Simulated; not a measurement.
**SnO: the effect of functional**

Crystal: SnO.

```
Sn O
1.0
     3.76215    0.00000    0.00000
     0.00000    3.76215    0.00000
     0.00000    0.00000    4.82087
Sn O
2 2
Direct
  0.50000 0.00000 0.76463
  0.00000 0.50000 0.23537
  0.00000 0.00000 0.00000
  0.50000 0.50000 0.00000
```

The cell is a database's computed one.

The cell isn't the ideal one: volume scaled by 0.96.

Alike in all runs:

```yaml
Program: an electronic-structure code
Task: single point
Potentials_or_basis: all-electron LAPW, scalar-relativistic
Cutoff: 328 eV (chosen from the basis error)
Basis_error_allowed: 0.002 eV/atom
k_mesh: 7 × 7 × 6
Occupations: fermi-dirac, width 0.05 eV
Spin: no spin polarisation
```

Question: One run gave: gap on the mesh 0.32 eV; pressure 3.9 GPa; largest force 0.47 eV/Å. Which functional did it use?
A. LDA
B. r2SCAN
C. PBEsol

Answer: B.

```tsv
functional	gap on the mesh (eV)	pressure (GPa)	largest force (eV/Å)
LDA	0.32	0.6	0.34
PBEsol	0.21	3.6	0.67
r2SCAN	0.32	3.9	0.47
```

Caveats: spin-orbit coupling is left out, which moves the levels of the heavy elements; an odd mesh through Γ misses points on the zone boundary, where band edges often lie.

Wall-clock times with 4 atoms in the input: LDA single point, 16 s; PBEsol single point, 18 s; r2SCAN single point, 21 s. They ran on 2 threads of Arm Neoverse V2. Each time covers all that its run computed. The hosts were shared, and the program was a development build.
